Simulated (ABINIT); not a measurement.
NbAl3:

```xyz
4
Lattice="-1.9170 1.9170 4.2925 1.9170 -1.9170 4.2925 1.9170 1.9170 -4.2925" Properties=species:S:1:pos:R:3 pbc="T T T"
Nb    0.0000    0.0000    0.0000
Al    1.9170    0.0000    2.1462
Al    0.0000    1.9170    2.1462
Al    0.0000    0.0000    4.2925
```

The cell comes from a database or a generator and needn't be the stable form of this composition.

* Program: ABINIT 10.8.3 (patched build)
* Task: single point
* Functional: PBEsol
* Potentials or basis: PseudoDojo NC SR PBEsol v0.4.1 standard
* Cutoff: 1116 eV
* k mesh: 10 × 10 × 10
* Occupations: fermi-dirac, width 0.05 eV
* Spin: no spin polarisation

On this cell: pressure -1.1 GPa; largest force under 0.003 eV/Å; band gap on the k mesh none (metal or under the smearing width).

The same run follows on a disturbed copy (atoms moved at random, drawn with an rms of 0.05 Å):

```
Nb Al
1.0
    -1.91698    1.91698    4.29245
     1.91698   -1.91698    4.29245
     1.91698    1.91698   -4.29245
Nb Al
1 3
Cartesian
  -0.0334 0.0396 0.0188
  2.0173 0.0549 2.1671
  0.0240 1.9186 2.1226
  0.0046 0.0717 4.3260
```

Q: What changes?

A: The energy (extrapolated to zero smearing) moves by +17.5 meV/atom; pressure -0.6 GPa; largest force 0.804 eV/Å; band gap on the k mesh none (metal or under the smearing width).

Forces in eV/Å, atoms in the order of the input:
```
Nb   0.711  0.173 -0.241
Al  -0.755 -0.273  0.027
Al   0.216  0.406  0.322
Al  -0.171 -0.306 -0.108
```

Stress tensor (GPa, compression positive):
```
-0.49  0.35  0.26
 0.35 -0.90 -0.19
 0.26 -0.19 -0.43
```

Time and hardware: of two timed runs behind this (PBEsol single point; inputs of 4 atoms), the shorter took 7 min of wall time and the longer 34 min, on one thread of Arm Neoverse V2. Launch command: `abinit run.abi > log 2>&1`. The hosts were shared with other jobs, which can slow a run.
